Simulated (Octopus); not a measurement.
# SnS (Fm-3m) in Octopus: equation of state

How stiff is SnS in PBEsol, and what volume does it want? The cell is scaled to several volumes.

Everything below comes from runs of Octopus 16.4. Logs are shortened: lines on timing, memory, paths and dates and some standing lists are left out, and cuts for length are marked.

### Step 1. Starting point

It takes space group Fm-3m (No. 225, cubic). The conventional cell has a = 5.800 Å, b = 5.800 Å, c = 5.800 Å, α = 90.00°, β = 90.00°, γ = 90.00°. Sn (site symmetry m-3m) is surrounded by 6 S at 2.90 Å. S (site symmetry m-3m) has 6 Sn at 2.90 Å as nearest neighbours.

Measurements of this composition are mostly on another form, of space group No. 62.

### Step 2. Equation of state, PBEsol, 24.39 Å³/atom

inp reads:

```
CalculationMode = gs
UnitsOutput = eV_Angstrom
PeriodicDimensions = 3
ExperimentalFeatures = yes
PseudopotentialSet = pseudodojo_pbesol
%LatticeParameters
 1*angstrom | 1*angstrom | 1*angstrom
%
%LatticeVectors
 0 | 2.9 | 2.9
 2.9 | 0 | 2.9
 2.9 | 2.9 | 0
%
%ReducedCoordinates
 "Sn" | 0.5 | 0.5 | 0.5
 "S" | 0 | 0 | 0
%
%Spacing
 0.14142136*angstrom | 0.14142136*angstrom | 0.14142136*angstrom
%
DerivativesOrder = 8
%KPointsGrid
 8 | 8 | 8
%
KPointsUseSymmetries = yes
XCFunctional = gga_x_pbe_sol + gga_c_pbe_sol
SmearingFunction = fermi_dirac
Smearing = 0.05*eV
ExtraStates = 6
Eigensolver = chebyshev_filter
ConvRelDens = 3e-7
MaximumIter = 120
%Output
 density | cube
 elf | cube
 potential | cube
%
```

Potentials or basis: pseudodojo_pbesol (PseudoDojo 0.4, PBEsol).

The run is started by

```bash
> OMP_NUM_THREADS=1 octopus > out.log
```

out.log:

```text
Running octopus

Version                : 16.4
Optional libraries     :

************************** Calculation Mode **************************
Input: [CalculationMode = gs]
**********************************************************************

Input: [SpinComponents = unpolarized]

******************************* Space ********************************
Octopus will run in 3 dimension(s).
Octopus will treat the system as periodic in 3 dimension(s).
**********************************************************************

Input: [AllElectronType = no]
Input: [PseudopotentialSet = pseudodojo_pbesol]
Reading Coordinates from ReducedCoordinates block

****************************** Species *******************************
  Species 'Sn'
    type             : pseudopotential
    file             : 'Sn.upf'
    file format      : UPF2
    valence charge   : 14.0
    atomic number    :  50
    form on file     : kleinman-bylander
    lmax             : 2
    llocal           : -1
    projectors per l : 2
    total projectors : 6
    application form : kleinman-bylander
    orbitals         :  9
    bound orbitals   :  9

  Species 'S'
    type             : pseudopotential
    file             : 'S.upf'
    file format      : UPF2
    valence charge   : 6.0
    atomic number    :  16
    form on file     : kleinman-bylander
    lmax             : 2
    llocal           : -1
    projectors per l : 2
    total projectors : 6
    application form : kleinman-bylander
    orbitals         :  4
    bound orbitals   :  4

**********************************************************************

***************************** Symmetries *****************************
Space group No.  225
International: Fm-3m
Schoenflies: Oh^5
Info: The system has    48 symmorphic symmetries that can be used.
  Index                Rotation matrix                      Fractional translations
    1 :     1   0   0     0   1   0     0   0   1      0.000000    0.000000    0.000000
    2 :    -1   0   0     0  -1   0     0   0  -1      0.000000    0.000000    0.000000
    3 :     1   0  -1     1   0   0     1  -1   0      0.000000    0.000000    0.000000
    4 :    -1   0   1    -1   0   0    -1   1   0      0.000000    0.000000    0.000000
    5 :     0   1  -1     1   0  -1     0   0  -1      0.000000    0.000000    0.000000
    6 :     0  -1   1    -1   0   1     0   0   1      0.000000    0.000000    0.000000
[... 40 lines left out ...]
   47 :     0   1  -1    -1   1   0     0   1   0      0.000000    0.000000    0.000000
   48 :     0  -1   1     1  -1   0     0  -1   0      0.000000    0.000000    0.000000
Info: The system also has     0 nonsymmorphic symmetries (not used for electrons).
**********************************************************************

Input: [CurvMethod = curv_affine]
Input: [DerivativesStencil = stencil_stargeneral]

****************************** Lattice *******************************
  Lattice Vectors [A]
    0.000000    2.900000    2.900000
    2.900000    0.000000    2.900000
    2.900000    2.900000    0.000000
  Cell volume =            48.7780 [A^3]
  Reciprocal-Lattice Vectors [A^-1]
   -1.083308    1.083308    1.083308
    1.083308   -1.083308    1.083308
    1.083308    1.083308   -1.083308
  Cell angles [degree]
    alpha =   60.000
    beta  =   60.000
    gamma =   60.000
**********************************************************************

Checking if the generated full k-point grid is symmetric

    29 k-points generated from parameters :
[... 127 lines left out ...]
Info: Mixing uses    4 steps and restarts after   20 steps.
Input: [LCAOStart = lcao_states]
Input: [LCAOScaleFactor = 1.000]
Input: [LCAOMaximumOrbitalRadius = 10.58 A]

** Warning:
**   Cannot do LCAO for all states because there are not enough atomic orbitals.
**   Required: 16. Available: 13. 3 orbitals will be randomized.

Info: Unnormalized total charge =     19.993926
Info: Renormalized total charge =     20.000000

** Warning:
**   Symmetrization discrepancy ratio (scalar) =  1.08547E-04

Info: Setting up Hamiltonian.
Info: Performing initial LCAO calculation with     13 orbitals.
Info: Getting Hamiltonian matrix elements.

Eigenvalues [eV]
 #st  Spin   Eigenvalue      Occupation
#k =       1, k = (  0.000000,  0.000000,  0.000000)
   1   --   -16.198948       2.000000
   2   --   -16.198948       2.000000
   3   --   -16.178566       2.000000
   4   --   -16.178566       2.000000
   5   --   -16.178454       2.000000
   6   --    -9.958645       2.000000
   7   --    -0.181380       2.000000
   8   --     1.490570       2.000000
   9   --     1.490570       2.000000
  10   --     1.490704       2.000000
  11   --     9.798891       2.000000
  12   --     9.798891       2.000000
  13   --     9.799902       2.000000
#k =       2, k = (  0.125000,  0.000000,  0.000000)
   1   --   -15.885232       2.000000
   2   --   -15.884846       2.000000
   3   --   -15.515488       2.000000
   4   --   -15.515207       2.000000
   5   --   -15.378867       2.000000
   6   --    -9.820970       2.000000
   7   --    -0.843379       2.000000
   8   --     1.692890       2.000000
   9   --     1.693007       2.000000
  10   --     2.598065       2.000000
  11   --    10.013916       1.999973
  12   --    10.014811       1.999972
  13   --    10.062846       1.999927
[... 27 further k-points ...]
Fermi energy =    10.573683 eV
Generating random wavefunctions for states       14 and above
Orthogonalizing wavefunctions.
Info: Ground-state restart information will be written to 'restart/gs'.
Info: SCF using complex wavefunctions.
Info: Starting SCF iteration.

** Warning:
**   Symmetrization discrepancy ratio (scalar) =  1.07935E-02

*********************** SCF CYCLE ITER #    1 ************************
 etot  = -2.43444200E+03 abs_ev   =  9.72E+01 rel_ev   =  5.48E-01
 ediff =        8.95E+01 abs_dens =  1.19E+00 rel_dens =  5.96E-02
Matrix vector products: 725
Converged eigenvectors: 0

#  State  KPoint  Eigenvalue [eV]  Occupation    Error
      1      29      -16.258950    2.000000   ( 8.3E-04)
      1      26      -16.252292    2.000000   ( 5.6E-04)
      1      28      -16.251659    2.000000   ( 7.5E-04)
      1      24      -16.248498    2.000000   ( 4.2E-04)
      1      25      -16.244783    2.000000   ( 4.9E-04)
      1      27      -16.242714    2.000000   ( 6.4E-04)
      1      21      -16.242285    2.000000   ( 3.7E-04)
      1      23      -16.241538    2.000000   ( 5.0E-04)
[... 23 lines left out ...]
     16      20       16.922078    0.000000   ( 1.3E-01)
     16      27       17.174334    0.000000   ( 1.4E-01)
     16      26       17.378524    0.000000   ( 9.3E-02)
     16      28       17.701226    0.000000   ( 1.4E-01)
     16      17       17.750368    0.000000   ( 1.6E-01)
     16      23       18.054460    0.000000   ( 1.4E-01)
     16      19       18.455533    0.000000   ( 1.6E-01)
     16      29       18.549965    0.000000   ( 5.6E-02)

Density of states:

%---------------------------------------------------------------------
%---------------------------------------------------------------------
%---------------------------------------------------------------------
%---------------------------------------------------------------------
%---------------------------------------------------------------------
%---------------------------------------------------------------------
%---------------------------------------------------------------------
%---------------------------------------------------------------------
%---------------------------------------------------------------------
%-------------%%----------%%----%%%%---%----%-%%-%%%---------%-%%%----
                                          ^

Fermi energy =     4.841088 eV

**********************************************************************

*********************** SCF CYCLE ITER #    2 ************************
 etot  = -2.43850847E+03 abs_ev   =  1.81E+00 rel_ev   =  1.01E-02
 ediff =        1.49E-01 abs_dens =  5.09E-01 rel_dens =  2.54E-02
Matrix vector products: 725
Converged eigenvectors: 0
[... 127 lines left out ...]
*********************** SCF CYCLE ITER #   13 ************************
 etot  = -2.44031892E+03 abs_ev   =  1.37E-05 rel_ev   =  7.59E-08
 ediff =        1.45E-06 abs_dens =  1.28E-06 rel_dens =  6.41E-08
Matrix vector products: 725
Converged eigenvectors: 230

#  State  KPoint  Eigenvalue [eV]  Occupation    Error
      1      29      -16.928872    2.000000   ( 1.6E-08)
      1      26      -16.923857    2.000000   ( 1.9E-08)
      1      28      -16.923140    2.000000   ( 1.9E-08)
      1      24      -16.921156    2.000000   ( 1.8E-08)
      1      25      -16.918737    2.000000   ( 1.9E-08)
      1      21      -16.916390    2.000000   ( 1.8E-08)
      1      27      -16.915970    2.000000   ( 1.7E-08)
      1      23      -16.915737    2.000000   ( 1.9E-08)
[... 23 lines left out ...]
     16      17       15.536210    0.000000   ( 2.8E-02)
     16      19       15.654938    0.000000   ( 1.2E-02)
     16      28       15.685711    0.000000   ( 2.6E-02)
     16      27       16.095769    0.000000   ( 3.2E-02)
     16      26       16.175971    0.000000   ( 9.3E-03)
     16      23       16.278958    0.000000   ( 3.2E-02)
     16      24       16.508416    0.000000   ( 3.0E-03)
     16      29       16.999206    0.000000   ( 9.7E-03)

Density of states:

%---------------------------------------------------------------------
%---------------------------------------------------------------------
%---------------------------------------------------------------------
%---------------------------------------------------------------------
%---------------------------------------------------------------------
%---------------------------------------------------------------------
%---------------------------------------------------------------------
%---------------------------------------------------------------------
%---------------------------------------------------------------------
%-----------------%---------%%-----%%%%%--%----%%-%%%%%--%-%--%%%%%---
                                            ^

Fermi energy =     4.860536 eV

**********************************************************************

Info: SCF converged in   13 iterations

** Warning:
**   Some of the states are not fully converged!

Info: Number of matrix-vector products:       9425
Info: Writing output to static/

Info: Finished writing information to 'restart/gs'.

Octopus emitted 18 warnings.
```

Run time: 3.8 min. Hardware: 1 thread of Arm Neoverse V2, shared host; peak memory 0.69 GiB.

What came out:

- Free energy: -2440.3190 eV
- Band gap on the k mesh: 0.66 eV, indirect (least direct gap 0.71 eV)

Caveat: spin-orbit coupling is left out, which moves the levels of the heavy elements.

### Step 3. Equation of state, PBEsol, 23.90 Å³/atom (volume scaled by 0.98)

inp, as its differences from that of step 2:

```diff
@@ -9,5 +9,5 @@
 %LatticeVectors
- 0 | 2.9 | 2.9
- 2.9 | 0 | 2.9
- 2.9 | 2.9 | 0
+ 0 | 2.8805363263 | 2.8805363263
+ 2.8805363263 | 0 | 2.8805363263
+ 2.8805363263 | 2.8805363263 | 0
 %
@@ -18,3 +18,3 @@
 %Spacing
- 0.14142136*angstrom | 0.14142136*angstrom | 0.14142136*angstrom
+ 0.14047219*angstrom | 0.14047219*angstrom | 0.14047219*angstrom
 %
@@ -32,6 +32 @@
 MaximumIter = 120
-%Output
- density | cube
- elf | cube
- potential | cube
-%
```

Potentials or basis: pseudodojo_pbesol (PseudoDojo 0.4, PBEsol).

The run is started by

```bash
> OMP_NUM_THREADS=1 octopus > out.log
```

It took 3.7 min on 1 thread of Arm Neoverse V2, shared host; peak memory 0.69 GiB.

The run converged. Its results:

```yaml
Free_energy: -2440.3215 eV
Band_gap_on_the_k_mesh: 0.68 eV, indirect (least direct gap 0.81 eV)
```

Caveat: spin-orbit coupling is left out, which moves the levels of the heavy elements.

### Step 4. Equation of state, PBEsol, 24.88 Å³/atom (volume scaled by 1.02)

inp, as its differences from that of step 3:

```diff
@@ -9,5 +9,5 @@
 %LatticeVectors
- 0 | 2.8805363263 | 2.8805363263
- 2.8805363263 | 0 | 2.8805363263
- 2.8805363263 | 2.8805363263 | 0
+ 0 | 2.9192058577 | 2.9192058577
+ 2.9192058577 | 0 | 2.9192058577
+ 2.9192058577 | 2.9192058577 | 0
 %
@@ -18,3 +18,3 @@
 %Spacing
- 0.14047219*angstrom | 0.14047219*angstrom | 0.14047219*angstrom
+ 0.14235795*angstrom | 0.14235795*angstrom | 0.14235795*angstrom
 %
```

The run is started by

```bash
> OMP_NUM_THREADS=1 octopus > out.log
```

It took 3.9 min on 1 thread of Arm Neoverse V2, shared host; peak memory 0.69 GiB.

The run converged. Its results:

- Free energy: -2440.3109 eV
- Band gap on the k mesh: 0.62 eV, direct

Caveat: spin-orbit coupling is left out, which moves the levels of the heavy elements.

### Step 5. Equation of state, PBEsol, 23.41 Å³/atom (volume scaled by 0.96)

inp, as its differences from that of step 4:

```diff
@@ -9,5 +9,5 @@
 %LatticeVectors
- 0 | 2.9192058577 | 2.9192058577
- 2.9192058577 | 0 | 2.9192058577
- 2.9192058577 | 2.9192058577 | 0
+ 0 | 2.8608060062 | 2.8608060062
+ 2.8608060062 | 0 | 2.8608060062
+ 2.8608060062 | 2.8608060062 | 0
 %
@@ -18,3 +18,3 @@
 %Spacing
- 0.14235795*angstrom | 0.14235795*angstrom | 0.14235795*angstrom
+ 0.13951002*angstrom | 0.13951002*angstrom | 0.13951002*angstrom
 %
@@ -32 +32,6 @@
 MaximumIter = 120
+%Output
+ density | cube
+ elf | cube
+ potential | cube
+%
```

The run is started by

```bash
> OMP_NUM_THREADS=1 octopus > out.log
```

Wall time 3.7 min (1 thread of Arm Neoverse V2, shared host); peak memory 0.69 GiB.

It converged, with:

| Quantity | Value |
| --- | --- |
| Free energy | -2440.3180 eV |
| Band gap on the k mesh | 0.71 eV, indirect (least direct gap 0.84 eV) |

Caveat: spin-orbit coupling is left out, which moves the levels of the heavy elements.

### Step 6. Equation of state, PBEsol, 25.36 Å³/atom (volume scaled by 1.04)

inp, as its differences from that of step 5:

```diff
@@ -9,5 +9,5 @@
 %LatticeVectors
- 0 | 2.8608060062 | 2.8608060062
- 2.8608060062 | 0 | 2.8608060062
- 2.8608060062 | 2.8608060062 | 0
+ 0 | 2.9381622711 | 2.9381622711
+ 2.9381622711 | 0 | 2.9381622711
+ 2.9381622711 | 2.9381622711 | 0
 %
@@ -18,3 +18,3 @@
 %Spacing
- 0.13951002*angstrom | 0.13951002*angstrom | 0.13951002*angstrom
+ 0.14328238*angstrom | 0.14328238*angstrom | 0.14328238*angstrom
 %
@@ -32,6 +32 @@
 MaximumIter = 120
-%Output
- density | cube
- elf | cube
- potential | cube
-%
```

Potentials or basis: pseudodojo_pbesol (PseudoDojo 0.4, PBEsol).

The run is started by

```bash
> OMP_NUM_THREADS=1 octopus > out.log
```

Run time: 3.6 min. Hardware: 1 thread of Arm Neoverse V2, shared host; peak memory 0.69 GiB.

The run converged. Its results:

```yaml
Free_energy: -2440.2993 eV
Band_gap_on_the_k_mesh: 0.53 eV, direct
```

Caveat: spin-orbit coupling is left out, which moves the levels of the heavy elements.

### Step 7. Equation of state, PBEsol, 22.93 Å³/atom (volume scaled by 0.94)

inp, as its differences from that of step 6:

```diff
@@ -9,5 +9,5 @@
 %LatticeVectors
- 0 | 2.9381622711 | 2.9381622711
- 2.9381622711 | 0 | 2.9381622711
- 2.9381622711 | 2.9381622711 | 0
+ 0 | 2.8407997153 | 2.8407997153
+ 2.8407997153 | 0 | 2.8407997153
+ 2.8407997153 | 2.8407997153 | 0
 %
@@ -18,3 +18,3 @@
 %Spacing
- 0.14328238*angstrom | 0.14328238*angstrom | 0.14328238*angstrom
+ 0.13853440*angstrom | 0.13853440*angstrom | 0.13853440*angstrom
 %
@@ -32 +32,6 @@
 MaximumIter = 120
+%Output
+ density | cube
+ elf | cube
+ potential | cube
+%
```

The run is started by

```bash
> OMP_NUM_THREADS=1 octopus > out.log
```

It took 3.4 min on 1 thread of Arm Neoverse V2, shared host; peak memory 0.69 GiB.

It converged, with:

- Free energy: -2440.3070 eV
- Band gap on the k mesh: 0.73 eV, indirect (least direct gap 0.82 eV)

Caveat: spin-orbit coupling is left out, which moves the levels of the heavy elements.

### Step 8. Equation of state, PBEsol, 25.85 Å³/atom (volume scaled by 1.06)

inp, as its differences from that of step 7:

```diff
@@ -9,5 +9,5 @@
 %LatticeVectors
- 0 | 2.8407997153 | 2.8407997153
- 2.8407997153 | 0 | 2.8407997153
- 2.8407997153 | 2.8407997153 | 0
+ 0 | 2.956877185 | 2.956877185
+ 2.956877185 | 0 | 2.956877185
+ 2.956877185 | 2.956877185 | 0
 %
@@ -18,3 +18,3 @@
 %Spacing
- 0.13853440*angstrom | 0.13853440*angstrom | 0.13853440*angstrom
+ 0.14419503*angstrom | 0.14419503*angstrom | 0.14419503*angstrom
 %
@@ -32,6 +32 @@
 MaximumIter = 120
-%Output
- density | cube
- elf | cube
- potential | cube
-%
```

The run is started by

```bash
> OMP_NUM_THREADS=1 octopus > out.log
```

Wall time 3.7 min (1 thread of Arm Neoverse V2, shared host); peak memory 0.69 GiB.

The run converged. Its results:

```yaml
Free_energy: -2440.2827 eV
Band_gap_on_the_k_mesh: 0.44 eV, direct
```

Caveat: spin-orbit coupling is left out, which moves the levels of the heavy elements.

### Step 9. Equation of state, PBEsol

Potentials or basis: pseudodojo_pbesol (PseudoDojo 0.4, PBEsol).

No new run: the results of the series are fitted here.

Results:

```yaml
Equilibrium_volume: 23.93 Å³/atom
Bulk_modulus: 49 GPa
Pressure_derivative_of_the_bulk_modulus: "6.7 (rough: it moves with the points fitted)"
```

Energy against volume, from the lowest point:
```csv
volume (Å³/atom),energy (meV/atom)
22.926,7.22
23.413,1.71
23.901,0.00
24.389,1.21
24.877,5.30
25.365,11.08
25.852,19.37
```

Caveat: the number of grid points is fixed, so the spacing changes with the cell, which shifts volumes and moduli.
